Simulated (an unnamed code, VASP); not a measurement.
GaP in VASP and in the unnamed code

```xyz
4
Lattice="3.8417 0.0000 0.0000 -1.9209 3.3270 0.0000 0.0000 0.0000 6.3329" Properties=species:S:1:pos:R:3 pbc="T T T"
Ga    0.0000    2.2180    0.0003
Ga    1.9209    1.1090    3.1668
P     0.0000    2.2180    2.3682
P     1.9209    1.1090    5.5346
```

Measurements of this composition are mostly on another form, of space group No. 216.

Alike in both runs: task single point; functional PBE; k mesh 8 × 8 × 4; occupations gaussian, width 0.029 eV; no spin polarisation.

|  | VASP | unnamed code |
| --- | --- | --- |
| version | VASP 6.6.1 | unnamed code |
| potentials or method | VASP PAW PBE potentials, release 64 (Ga_d, P) | unnamed-code PAW |
| plane-wave cutoff (eV) | 520 | 420 |
| valence electrons in the cell | 36 | 36 |

```tsv
	VASP	unnamed code	unnamed code less VASP
gap on the k mesh at the Fermi level (eV)	1.37	1.37	+0.001
least direct gap on the mesh (eV)	1.37	1.37	+0.001
pressure (GPa)	2.5	2.5	0.00
```

With one functional, cell and mesh, what is left measures potentials, basis and numerics.

A k mesh can miss the band edges.

Cost of the runs:

- unnamed code: 2.8 s of wall time on 2 threads of an Intel Xeon at 2.7 GHz, started by `dft run input.yaml --threads 2 --pin off --max-ram 5632MiB --backend cpu --events-out ev --progress --plain --runs-dir out`.

Each run was timed once on a shared host, so it is rough. A run may also have computed things that aren't shown. The unnamed code was a development build.
